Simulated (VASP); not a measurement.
# BeTe, bands with their orbital characters: which settings are enough?

BeTe, F-43m (no. 216), 2 atoms in the cell. R2SCAN, projected bands; PAW potentials Te, Be (PBE set). VASP 6.6.1.

Wanted: smallest gap over path and mesh within 0.01 eV; orbital make-up of the valence top within 0.02; orbital make-up of the conduction bottom within 0.02.

POSCAR:
```
BeTe
1.0
    0.0000000000      2.7700000000      2.7700000000
    2.7700000000      0.0000000000      2.7700000000
    2.7700000000      2.7700000000      0.0000000000
Te Be
1 1
Direct
    0.7500000000      0.7500000000      0.7500000000
    0.0000000000      0.0000000000      0.0000000000
```

The series start from Cutoff ENCUT (eV): 500; k mesh: 7 × 7 × 7; PREC: Accurate; Solver at the extra k points: default. Each series keeps the choices made before it, and each single choice may use up half of a tolerance.

## Cutoff ENCUT (eV)

| Cutoff ENCUT (eV) | Smallest gap over path and mesh (eV) | Orbital make-up of the valence top, largest deviation | Orbital make-up of the conduction bottom, largest deviation | Time (s) |
|---|---|---|---|---|
| 300 | 2.206 | 0.001 | 0.000 | 26 |
| 400 | 2.206 | 0.001 | 0.000 | 59 |
| 500 | 2.206 | 0.000 | 0.000 | 83 |
| 700 (reference) | 2.207 | 0.000 | 0.000 | 92 |

## k mesh

| k mesh | Smallest gap over path and mesh (eV) | Orbital make-up of the valence top, largest deviation | Orbital make-up of the conduction bottom, largest deviation | Time (s) |
|---|---|---|---|---|
| 3 × 3 × 3 | 2.181 | 0.001 | 0.004 | 22 |
| 5 × 5 × 5 | 2.203 | 0.001 | 0.000 | 25 |
| 7 × 7 × 7 | 2.206 | 0.000 | 0.000 | 26 |
| 9 × 9 × 9 | 2.206 | 0.000 | 0.000 | 31 |
| 12 × 12 × 12 (reference) | 2.206 | 0.000 | 0.000 | 39 |

## PREC

| PREC | Smallest gap over path and mesh (eV) | Orbital make-up of the valence top, largest deviation | Orbital make-up of the conduction bottom, largest deviation | Time (s) |
|---|---|---|---|---|
| Accurate | 2.203 | 0.000 | 0.000 | 25 |
| Normal | 2.203 | 0.000 | 0.000 | 21 |
| Single | 2.204 | 0.001 | 0.000 | 21 |

## Solver at the extra k points

| Solver at the extra k points | Smallest gap over path and mesh (eV) | Orbital make-up of the valence top, largest deviation | Orbital make-up of the conduction bottom, largest deviation | Time (s) |
|---|---|---|---|---|
| default | 2.203 | 0.000 | 0.000 | 25 |
| KPOINTS_OPT_MODE 2 | 2.203 | 0.001 | 0.000 | 40 |
| KPOINTS_OPT_NKBATCH 4 | 2.203 | 0.000 | 0.000 | 23 |

## Question

The rows run from the loosest to the tightest (no order: PREC, solver at the extra k points). For each series: choose the loosest value from which every tighter one stays within half of the tolerance; where there is no order, keep the first row unless others stay within half of the tolerance and take at least 30 % less time, and then take the fastest.

## Answer

- Cutoff ENCUT (eV): 300
- k mesh: 5 × 5 × 5
- PREC: Accurate
- Solver at the extra k points: default

## All choices together

| Input | Smallest gap over path and mesh (eV) | Orbital make-up of the valence top, largest deviation | Orbital make-up of the conduction bottom, largest deviation | Time (s) |
|---|---|---|---|---|
| program defaults, k points 0.5 per Å apart (naive) | 2.201 | 0.003 | 0.007 | 5.4 |
| chosen settings | 2.203 | 0.001 | 0.000 | 25 |
| reference settings throughout | 2.207 | 0.000 | 0.000 | 150 |

The tolerance is met.

The naive input against the chosen one: 4 × 4 × 4 k points instead of 5 × 5 × 5; PREC left to the program instead of Accurate; ENCUT left to the program instead of 300; EDIFF left to the program instead of 1e-6; ISMEAR left to the program instead of 0; SIGMA left to the program instead of 0.02; LASPH left to the program instead of yes.

## The input

INCAR:
```
PREC = Accurate ; ENCUT = 300
EDIFF = 1E-6 ; ISMEAR = 0
SIGMA = 0.02 ; LASPH = True
LREAL = False ; ALGO = Normal
NELM = 120 ; LWAVE = False
LCHARG = False ; NBANDS = 11
KPAR = 2 ; METAGGA = R2SCAN
LMIXTAU = True ; LORBIT = 11
```

KPOINTS:
```
Automatic mesh
0
Gamma
  5 5 5
  0 0 0
```

KPOINTS_OPT:
```
path GXWKGLUWLK,UX
10
line-mode
reciprocal
 0.0000000000  0.0000000000  0.0000000000  G
 0.5000000000  0.0000000000  0.5000000000  X

 0.5000000000  0.0000000000  0.5000000000  X
 0.5000000000  0.2500000000  0.7500000000  W

 0.5000000000  0.2500000000  0.7500000000  W
 0.3750000000  0.3750000000  0.7500000000  K

 0.3750000000  0.3750000000  0.7500000000  K
 0.0000000000  0.0000000000  0.0000000000  G

 0.0000000000  0.0000000000  0.0000000000  G
 0.5000000000  0.5000000000  0.5000000000  L

 0.5000000000  0.5000000000  0.5000000000  L
 0.6250000000  0.2500000000  0.6250000000  U

 0.6250000000  0.2500000000  0.6250000000  U
 0.5000000000  0.2500000000  0.7500000000  W

 0.5000000000  0.2500000000  0.7500000000  W
 0.5000000000  0.5000000000  0.5000000000  L

 0.5000000000  0.5000000000  0.5000000000  L
 0.3750000000  0.3750000000  0.7500000000  K

 0.6250000000  0.2500000000  0.6250000000  U
 0.5000000000  0.0000000000  0.5000000000  X
```

Commands:
```
cat potpaw_PBE.64/Te/POTCAR potpaw_PBE.64/Be/POTCAR > POTCAR
mpirun -np 2 vasp_std > vasp.out
```

The naive input happens to agree within the tolerance here, in 5.4 s.

Limits: spin-orbit coupling is left out, which changes bands, gaps and masses where heavy elements take part.

The chosen input took VASP 6.6.1 25 s on 2 cores (Intel Xeon Platinum 8259CL @ 2.50GHz (Skylake/Cascade Lake)), a shared host.
